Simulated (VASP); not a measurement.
# SiC (Moissanite 3C) (F-43m) in VASP: notebook, part 5 of 8

VASP 6.6.1.

### 58 Equation of state, r2SCAN, 10.66 Å³/atom

INCAR

```
PREC = Accurate
ENCUT = 460
EDIFF = 1E-7
ISMEAR = 0
SIGMA = 0.01
LREAL = F
LASPH = T
NELM = 100
ALGO = Normal
ISIF = 2
LWAVE = F
LCHARG = F
METAGGA = R2SCAN
LMIXTAU = T
ADDGRID = F
```

KPOINTS

```
Automatic mesh
0
Gamma
  6 6 6
```

POSCAR

```
SiC
1.0
    0.0000000000      2.2005756606      2.2005756606
    2.2005756606      0.0000000000      2.2005756606
    2.2005756606      2.2005756606      0.0000000000
Si C
1 1
Direct
    0.0000000000      0.0000000000      0.0000000000
    0.7500000000      0.7500000000      0.7500000000
```

The run is started by

```sh
$ cat potpaw_PBE.64/Si/POTCAR potpaw_PBE.64/C/POTCAR > POTCAR
$ mpirun -np 1 vasp_std > vasp.out
```

It took 9.9 s on 1 thread of Intel Xeon 6975P-C (Granite Rapids), shared host; peak memory 0.13 GiB.

The run converged, but some of its settings lie outside the range that counts as converged, so its numbers aren't taken as properties of the crystal.

What came out:

* Free energy: -19.3059 eV
* Pressure: -6.7 GPa
* Band gap on the k mesh: 1.74 eV, indirect (least direct gap 5.02 eV)

Caveat: the cutoff is under 1.25 times the usual one of these potentials, so pressure, stress and relaxed cells hold a basis-set (Pulay) error; the PAW data sets were made with another functional, which shifts forces and pressure a little.

### 59 Equation of state, r2SCAN, 10.04 Å³/atom

Changes to INCAR since step 58:

```diff
@@ -1,2 +1,2 @@
-PREC = Accurate
+PREC = Low
 ENCUT = 460
@@ -4,3 +4,3 @@
 ISMEAR = 0
-SIGMA = 0.01
+SIGMA = 0.05
 LREAL = F
```

KPOINTS is that of step 58.

POSCAR

```
SiC
1.0
    0.0000000000      2.1569883941      2.1569883941
    2.1569883941      0.0000000000      2.1569883941
    2.1569883941      2.1569883941      0.0000000000
Si C
1 1
Direct
    0.0000000000      0.0000000000      0.0000000000
    0.7500000000      0.7500000000      0.7500000000
```

The run is started by

```sh
$ cat potpaw_PBE.64/Si/POTCAR potpaw_PBE.64/C/POTCAR > POTCAR
$ mpirun -np 1 vasp_std > vasp.out
```

Wall time 5.4 s (1 thread of Intel Xeon 6975P-C (Granite Rapids), shared host); peak memory 0.1 GiB.

The run converged, but some of its settings lie outside the range that counts as converged, so its numbers aren't taken as properties of the crystal.

What came out:

* Free energy: -19.3103 eV
* Pressure: 7.0 GPa
* Band gap on the k mesh: 1.70 eV, indirect (least direct gap 5.10 eV)

Caveat: the k mesh is coarse (spacing up to 0.42 Å⁻¹), so the values aren't converged; the cutoff is under 1.25 times the usual one of these potentials, so pressure, stress and relaxed cells hold a basis-set (Pulay) error; the PAW data sets were made with another functional, which shifts forces and pressure a little.

### 60 Equation of state, r2SCAN, 10.66 Å³/atom

INCAR is that of step 59.

KPOINTS is that of step 59.

POSCAR

```
SiC
1.0
    0.0000000000      2.2005756606      2.2005756606
    2.2005756606      0.0000000000      2.2005756606
    2.2005756606      2.2005756606      0.0000000000
Si C
1 1
Direct
    0.0000000000      0.0000000000      0.0000000000
    0.7500000000      0.7500000000      0.7500000000
```

Potentials or basis: VASP PAW PBE potentials, release 64 (Si, C).

The run is started by

```sh
$ cat potpaw_PBE.64/Si/POTCAR potpaw_PBE.64/C/POTCAR > POTCAR
$ mpirun -np 1 vasp_std > vasp.out
```

Wall time 5.7 s (1 thread of Intel Xeon 6975P-C (Granite Rapids), shared host); peak memory 0.1 GiB.

These settings aren't checked as converged: the numbers below hold their error.

What came out:

```yaml
Free_energy: -19.3048 eV
Pressure: -6.8 GPa
Band_gap_on_the_k_mesh: 1.74 eV, indirect (least direct gap 5.01 eV)
```

Caveat: the cutoff is under 1.25 times the usual one of these potentials, so pressure, stress and relaxed cells hold a basis-set (Pulay) error; the PAW data sets were made with another functional, which shifts forces and pressure a little.

### 61 Equation of state, r2SCAN, 10.04 Å³/atom

Changes to INCAR since step 60:

```diff
@@ -1,2 +1,2 @@
-PREC = Low
+PREC = Normal
 ENCUT = 460
```

KPOINTS is that of step 60.

POSCAR

```
SiC
1.0
    0.0000000000      2.1569883941      2.1569883941
    2.1569883941      0.0000000000      2.1569883941
    2.1569883941      2.1569883941      0.0000000000
Si C
1 1
Direct
    0.0000000000      0.0000000000      0.0000000000
    0.7500000000      0.7500000000      0.7500000000
```

The run is started by

```sh
$ cat potpaw_PBE.64/Si/POTCAR potpaw_PBE.64/C/POTCAR > POTCAR
$ mpirun -np 1 vasp_std > vasp.out
```

Wall time 5.6 s (1 thread of Intel Xeon 6975P-C (Granite Rapids), shared host); peak memory 0.1 GiB.

The run converged, but some of its settings lie outside the range that counts as converged, so its numbers aren't taken as properties of the crystal.

Results:

```
Free energy            : -19.3077 eV
Pressure               : 6.8 GPa
Band gap on the k mesh : 1.70 eV, indirect (least direct gap 5.09 eV)
```

Caveat: the k mesh is coarse (spacing up to 0.42 Å⁻¹), so the values aren't converged; the cutoff is under 1.25 times the usual one of these potentials, so pressure, stress and relaxed cells hold a basis-set (Pulay) error; the PAW data sets were made with another functional, which shifts forces and pressure a little.

### 62 Equation of state, r2SCAN, 10.66 Å³/atom

INCAR is that of step 61.

KPOINTS is that of step 61.

POSCAR

```
SiC
1.0
    0.0000000000      2.2005756606      2.2005756606
    2.2005756606      0.0000000000      2.2005756606
    2.2005756606      2.2005756606      0.0000000000
Si C
1 1
Direct
    0.0000000000      0.0000000000      0.0000000000
    0.7500000000      0.7500000000      0.7500000000
```

The run is started by

```sh
$ cat potpaw_PBE.64/Si/POTCAR potpaw_PBE.64/C/POTCAR > POTCAR
$ mpirun -np 1 vasp_std > vasp.out
```

Wall time 5.8 s (1 thread of Intel Xeon 6975P-C (Granite Rapids), shared host); peak memory 0.11 GiB.

The run converged, but some of its settings lie outside the range that counts as converged, so its numbers aren't taken as properties of the crystal.

Results:

| Quantity | Value |
| --- | --- |
| Free energy | -19.3065 eV |
| Pressure | -6.7 GPa |
| Band gap on the k mesh | 1.74 eV, indirect (least direct gap 5.02 eV) |

Caveat: the cutoff is under 1.25 times the usual one of these potentials, so pressure, stress and relaxed cells hold a basis-set (Pulay) error; the PAW data sets were made with another functional, which shifts forces and pressure a little.

### 63 Equation of state, r2SCAN, 10.04 Å³/atom

Changes to INCAR since step 62:

```diff
@@ -1,2 +1,2 @@
-PREC = Normal
+PREC = Accurate
 ENCUT = 460
@@ -5,3 +5,3 @@
 SIGMA = 0.05
-LREAL = F
+LREAL = Auto
 LASPH = T
```

KPOINTS is that of step 62.

POSCAR

```
SiC
1.0
    0.0000000000      2.1569883941      2.1569883941
    2.1569883941      0.0000000000      2.1569883941
    2.1569883941      2.1569883941      0.0000000000
Si C
1 1
Direct
    0.0000000000      0.0000000000      0.0000000000
    0.7500000000      0.7500000000      0.7500000000
```

Potentials or basis: VASP PAW PBE potentials, release 64 (Si, C).

The run is started by

```sh
$ cat potpaw_PBE.64/Si/POTCAR potpaw_PBE.64/C/POTCAR > POTCAR
$ mpirun -np 1 vasp_std > vasp.out
```

Run time: 15 s. Hardware: 1 thread of Intel Xeon 6975P-C (Granite Rapids), shared host; peak memory 0.13 GiB.

These settings aren't checked as converged: the numbers below hold their error.

Results:

```
Free energy            : -19.3083 eV
Pressure               : 6.8 GPa
Band gap on the k mesh : 1.70 eV, indirect (least direct gap 5.09 eV)
```

Caveat: the k mesh is coarse (spacing up to 0.42 Å⁻¹), so the values aren't converged; the cutoff is under 1.25 times the usual one of these potentials, so pressure, stress and relaxed cells hold a basis-set (Pulay) error; the PAW data sets were made with another functional, which shifts forces and pressure a little.

### 64 Equation of state, r2SCAN, 10.66 Å³/atom

INCAR is that of step 63.

KPOINTS is that of step 63.

POSCAR

```
SiC
1.0
    0.0000000000      2.2005756606      2.2005756606
    2.2005756606      0.0000000000      2.2005756606
    2.2005756606      2.2005756606      0.0000000000
Si C
1 1
Direct
    0.0000000000      0.0000000000      0.0000000000
    0.7500000000      0.7500000000      0.7500000000
```

The run is started by

```sh
$ cat potpaw_PBE.64/Si/POTCAR potpaw_PBE.64/C/POTCAR > POTCAR
$ mpirun -np 1 vasp_std > vasp.out
```

Run time: 11 s. Hardware: 1 thread of Intel Xeon 6975P-C (Granite Rapids), shared host; peak memory 0.13 GiB.

The run converged, but some of its settings lie outside the range that counts as converged, so its numbers aren't taken as properties of the crystal.

What came out:

| Property | Result |
| --- | --- |
| Free energy | -19.3067 eV |
| Pressure | -6.8 GPa |
| Band gap on the k mesh | 1.74 eV, indirect (least direct gap 5.02 eV) |

Caveat: the cutoff is under 1.25 times the usual one of these potentials, so pressure, stress and relaxed cells hold a basis-set (Pulay) error; the PAW data sets were made with another functional, which shifts forces and pressure a little.

### 65 Equation of state, r2SCAN, 10.04 Å³/atom

Changes to INCAR since step 64:

```diff
@@ -2,6 +2,6 @@
 ENCUT = 460
-EDIFF = 1E-7
+EDIFF = 0.01
 ISMEAR = 0
 SIGMA = 0.05
-LREAL = Auto
+LREAL = F
 LASPH = T
```

KPOINTS is that of step 64.

POSCAR

```
SiC
1.0
    0.0000000000      2.1569883941      2.1569883941
    2.1569883941      0.0000000000      2.1569883941
    2.1569883941      2.1569883941      0.0000000000
Si C
1 1
Direct
    0.0000000000      0.0000000000      0.0000000000
    0.7500000000      0.7500000000      0.7500000000
```

The run is started by

```sh
$ cat potpaw_PBE.64/Si/POTCAR potpaw_PBE.64/C/POTCAR > POTCAR
$ mpirun -np 1 vasp_std > vasp.out
```

It took 4.7 s on 1 thread of Intel Xeon 6975P-C (Granite Rapids), shared host; peak memory 0.13 GiB.

The run converged, but some of its settings lie outside the range that counts as converged, so its numbers aren't taken as properties of the crystal.

Results:

| Quantity | Value |
| --- | --- |
| Free energy | -19.2965 eV |
| Pressure | 7.0 GPa |
| Band gap on the k mesh | 1.74 eV, indirect (least direct gap 5.13 eV) |

Caveat: the k mesh is coarse (spacing up to 0.42 Å⁻¹), so the values aren't converged; the cutoff is under 1.25 times the usual one of these potentials, so pressure, stress and relaxed cells hold a basis-set (Pulay) error; the PAW data sets were made with another functional, which shifts forces and pressure a little.

### 66 Equation of state, r2SCAN, 10.66 Å³/atom

INCAR is that of step 65.

KPOINTS is that of step 65.

POSCAR

```
SiC
1.0
    0.0000000000      2.2005756606      2.2005756606
    2.2005756606      0.0000000000      2.2005756606
    2.2005756606      2.2005756606      0.0000000000
Si C
1 1
Direct
    0.0000000000      0.0000000000      0.0000000000
    0.7500000000      0.7500000000      0.7500000000
```

Potentials or basis: VASP PAW PBE potentials, release 64 (Si, C).

The run is started by

```sh
$ cat potpaw_PBE.64/Si/POTCAR potpaw_PBE.64/C/POTCAR > POTCAR
$ mpirun -np 1 vasp_std > vasp.out
```

Run time: 4.8 s. Hardware: 1 thread of Intel Xeon 6975P-C (Granite Rapids), shared host; peak memory 0.13 GiB.

These settings aren't checked as converged: the numbers below hold their error.

What came out:

```
Free energy            : -19.2979 eV
Pressure               : -6.1 GPa
Band gap on the k mesh : 1.77 eV, indirect (least direct gap 5.04 eV)
```

Caveat: the cutoff is under 1.25 times the usual one of these potentials, so pressure, stress and relaxed cells hold a basis-set (Pulay) error; the PAW data sets were made with another functional, which shifts forces and pressure a little.

### 67 Equation of state, r2SCAN, 10.04 Å³/atom

Changes to INCAR since step 66:

```diff
@@ -2,3 +2,3 @@
 ENCUT = 460
-EDIFF = 0.01
+EDIFF = 0.001
 ISMEAR = 0
```

KPOINTS is that of step 66.

POSCAR

```
SiC
1.0
    0.0000000000      2.1569883941      2.1569883941
    2.1569883941      0.0000000000      2.1569883941
    2.1569883941      2.1569883941      0.0000000000
Si C
1 1
Direct
    0.0000000000      0.0000000000      0.0000000000
    0.7500000000      0.7500000000      0.7500000000
```

The run is started by

```sh
$ cat potpaw_PBE.64/Si/POTCAR potpaw_PBE.64/C/POTCAR > POTCAR
$ mpirun -np 1 vasp_std > vasp.out
```

Run time: 6.1 s. Hardware: 1 thread of Intel Xeon 6975P-C (Granite Rapids), shared host; peak memory 0.13 GiB.

The run converged, but some of its settings lie outside the range that counts as converged, so its numbers aren't taken as properties of the crystal.

What came out:

| Property | Result |
| --- | --- |
| Free energy | -19.3072 eV |
| Pressure | 6.9 GPa |
| Band gap on the k mesh | 1.70 eV, indirect (least direct gap 5.09 eV) |

Caveat: the k mesh is coarse (spacing up to 0.42 Å⁻¹), so the values aren't converged; the cutoff is under 1.25 times the usual one of these potentials, so pressure, stress and relaxed cells hold a basis-set (Pulay) error; the PAW data sets were made with another functional, which shifts forces and pressure a little.

### 68 Equation of state, r2SCAN, 10.66 Å³/atom

INCAR is that of step 67.

KPOINTS is that of step 67.

POSCAR

```
SiC
1.0
    0.0000000000      2.2005756606      2.2005756606
    2.2005756606      0.0000000000      2.2005756606
    2.2005756606      2.2005756606      0.0000000000
Si C
1 1
Direct
    0.0000000000      0.0000000000      0.0000000000
    0.7500000000      0.7500000000      0.7500000000
```

The run is started by

```sh
$ cat potpaw_PBE.64/Si/POTCAR potpaw_PBE.64/C/POTCAR > POTCAR
$ mpirun -np 1 vasp_std > vasp.out
```

Wall time 5.8 s (1 thread of Intel Xeon 6975P-C (Granite Rapids), shared host); peak memory 0.13 GiB.

These settings aren't checked as converged: the numbers below hold their error.

Results:

```
Free energy            : -19.3058 eV
Pressure               : -6.7 GPa
Band gap on the k mesh : 1.73 eV, indirect (least direct gap 5.01 eV)
```

Caveat: the cutoff is under 1.25 times the usual one of these potentials, so pressure, stress and relaxed cells hold a basis-set (Pulay) error; the PAW data sets were made with another functional, which shifts forces and pressure a little.

### 69 Equation of state, r2SCAN, 10.04 Å³/atom

Changes to INCAR since step 68:

```diff
@@ -2,3 +2,3 @@
 ENCUT = 460
-EDIFF = 0.001
+EDIFF = 1E-4
 ISMEAR = 0
```

KPOINTS is that of step 68.

POSCAR

```
SiC
1.0
    0.0000000000      2.1569883941      2.1569883941
    2.1569883941      0.0000000000      2.1569883941
    2.1569883941      2.1569883941      0.0000000000
Si C
1 1
Direct
    0.0000000000      0.0000000000      0.0000000000
    0.7500000000      0.7500000000      0.7500000000
```

Potentials or basis: VASP PAW PBE potentials, release 64 (Si, C).

The run is started by

```sh
$ cat potpaw_PBE.64/Si/POTCAR potpaw_PBE.64/C/POTCAR > POTCAR
$ mpirun -np 1 vasp_std > vasp.out
```

Run time: 6.3 s. Hardware: 1 thread of Intel Xeon 6975P-C (Granite Rapids), shared host; peak memory 0.13 GiB.

These settings aren't checked as converged: the numbers below hold their error.

Results:

```yaml
Free_energy: -19.3072 eV
Pressure: 7.0 GPa
Band_gap_on_the_k_mesh: 1.70 eV, indirect (least direct gap 5.10 eV)
```

Caveat: the k mesh is coarse (spacing up to 0.42 Å⁻¹), so the values aren't converged; the cutoff is under 1.25 times the usual one of these potentials, so pressure, stress and relaxed cells hold a basis-set (Pulay) error; the PAW data sets were made with another functional, which shifts forces and pressure a little.

### 70 Equation of state, r2SCAN, 10.66 Å³/atom

INCAR is that of step 69.

KPOINTS is that of step 69.

POSCAR

```
SiC
1.0
    0.0000000000      2.2005756606      2.2005756606
    2.2005756606      0.0000000000      2.2005756606
    2.2005756606      2.2005756606      0.0000000000
Si C
1 1
Direct
    0.0000000000      0.0000000000      0.0000000000
    0.7500000000      0.7500000000      0.7500000000
```

The run is started by

```sh
$ cat potpaw_PBE.64/Si/POTCAR potpaw_PBE.64/C/POTCAR > POTCAR
$ mpirun -np 1 vasp_std > vasp.out
```

It took 6.6 s on 1 thread of Intel Xeon 6975P-C (Granite Rapids), shared host; peak memory 0.13 GiB.

The run converged, but some of its settings lie outside the range that counts as converged, so its numbers aren't taken as properties of the crystal.

Results:

```
Free energy            : -19.3059 eV
Pressure               : -6.7 GPa
Band gap on the k mesh : 1.74 eV, indirect (least direct gap 5.02 eV)
```

Caveat: the cutoff is under 1.25 times the usual one of these potentials, so pressure, stress and relaxed cells hold a basis-set (Pulay) error; the PAW data sets were made with another functional, which shifts forces and pressure a little.

### 71 Equation of state, r2SCAN, 10.04 Å³/atom

Changes to INCAR since step 70:

```diff
@@ -2,3 +2,3 @@
 ENCUT = 460
-EDIFF = 1E-4
+EDIFF = 1E-5
 ISMEAR = 0
```

KPOINTS is that of step 70.

POSCAR

```
SiC
1.0
    0.0000000000      2.1569883941      2.1569883941
    2.1569883941      0.0000000000      2.1569883941
    2.1569883941      2.1569883941      0.0000000000
Si C
1 1
Direct
    0.0000000000      0.0000000000      0.0000000000
    0.7500000000      0.7500000000      0.7500000000
```

The run is started by

```sh
$ cat potpaw_PBE.64/Si/POTCAR potpaw_PBE.64/C/POTCAR > POTCAR
$ mpirun -np 1 vasp_std > vasp.out
```

Wall time 7.2 s (1 thread of Intel Xeon 6975P-C (Granite Rapids), shared host); peak memory 0.13 GiB.

The run converged, but some of its settings lie outside the range that counts as converged, so its numbers aren't taken as properties of the crystal.

Results:

- Free energy: -19.3073 eV
- Pressure: 6.8 GPa
- Band gap on the k mesh: 1.70 eV, indirect (least direct gap 5.09 eV)

Caveat: the k mesh is coarse (spacing up to 0.42 Å⁻¹), so the values aren't converged; the cutoff is under 1.25 times the usual one of these potentials, so pressure, stress and relaxed cells hold a basis-set (Pulay) error; the PAW data sets were made with another functional, which shifts forces and pressure a little.

### 72 Equation of state, r2SCAN, 10.66 Å³/atom

INCAR is that of step 71.

KPOINTS is that of step 71.

POSCAR

```
SiC
1.0
    0.0000000000      2.2005756606      2.2005756606
    2.2005756606      0.0000000000      2.2005756606
    2.2005756606      2.2005756606      0.0000000000
Si C
1 1
Direct
    0.0000000000      0.0000000000      0.0000000000
    0.7500000000      0.7500000000      0.7500000000
```

Potentials or basis: VASP PAW PBE potentials, release 64 (Si, C).

The run is started by

```sh
$ cat potpaw_PBE.64/Si/POTCAR potpaw_PBE.64/C/POTCAR > POTCAR
$ mpirun -np 1 vasp_std > vasp.out
```

Wall time 7.3 s (1 thread of Intel Xeon 6975P-C (Granite Rapids), shared host); peak memory 0.13 GiB.

These settings aren't checked as converged: the numbers below hold their error.

Results:

```yaml
Free_energy: -19.3059 eV
Pressure: -6.7 GPa
Band_gap_on_the_k_mesh: 1.74 eV, indirect (least direct gap 5.02 eV)
```

Caveat: the cutoff is under 1.25 times the usual one of these potentials, so pressure, stress and relaxed cells hold a basis-set (Pulay) error; the PAW data sets were made with another functional, which shifts forces and pressure a little.

### 73 Equation of state, r2SCAN, 10.04 Å³/atom

Changes to INCAR since step 72:

```diff
@@ -2,3 +2,3 @@
 ENCUT = 460
-EDIFF = 1E-5
+EDIFF = 1E-6
 ISMEAR = 0
```

KPOINTS is that of step 72.

POSCAR

```
SiC
1.0
    0.0000000000      2.1569883941      2.1569883941
    2.1569883941      0.0000000000      2.1569883941
    2.1569883941      2.1569883941      0.0000000000
Si C
1 1
Direct
    0.0000000000      0.0000000000      0.0000000000
    0.7500000000      0.7500000000      0.7500000000
```

The run is started by

```sh
$ cat potpaw_PBE.64/Si/POTCAR potpaw_PBE.64/C/POTCAR > POTCAR
$ mpirun -np 1 vasp_std > vasp.out
```

It took 7.8 s on 1 thread of Intel Xeon 6975P-C (Granite Rapids), shared host; peak memory 0.13 GiB.

The run converged, but some of its settings lie outside the range that counts as converged, so its numbers aren't taken as properties of the crystal.

What came out:

* Free energy: -19.3073 eV
* Pressure: 6.8 GPa
* Band gap on the k mesh: 1.70 eV, indirect (least direct gap 5.09 eV)

Caveat: the k mesh is coarse (spacing up to 0.42 Å⁻¹), so the values aren't converged; the cutoff is under 1.25 times the usual one of these potentials, so pressure, stress and relaxed cells hold a basis-set (Pulay) error; the PAW data sets were made with another functional, which shifts forces and pressure a little.

### 74 Equation of state, r2SCAN, 10.66 Å³/atom

INCAR is that of step 73.

KPOINTS is that of step 73.

POSCAR

```
SiC
1.0
    0.0000000000      2.2005756606      2.2005756606
    2.2005756606      0.0000000000      2.2005756606
    2.2005756606      2.2005756606      0.0000000000
Si C
1 1
Direct
    0.0000000000      0.0000000000      0.0000000000
    0.7500000000      0.7500000000      0.7500000000
```

The run is started by

```sh
$ cat potpaw_PBE.64/Si/POTCAR potpaw_PBE.64/C/POTCAR > POTCAR
$ mpirun -np 1 vasp_std > vasp.out
```

Run time: 7.8 s. Hardware: 1 thread of Intel Xeon 6975P-C (Granite Rapids), shared host; peak memory 0.13 GiB.

The run converged, but some of its settings lie outside the range that counts as converged, so its numbers aren't taken as properties of the crystal.

Results:

- Free energy: -19.3059 eV
- Pressure: -6.7 GPa
- Band gap on the k mesh: 1.74 eV, indirect (least direct gap 5.02 eV)

Caveat: the cutoff is under 1.25 times the usual one of these potentials, so pressure, stress and relaxed cells hold a basis-set (Pulay) error; the PAW data sets were made with another functional, which shifts forces and pressure a little.

(Part 5 of 8 ends here.)
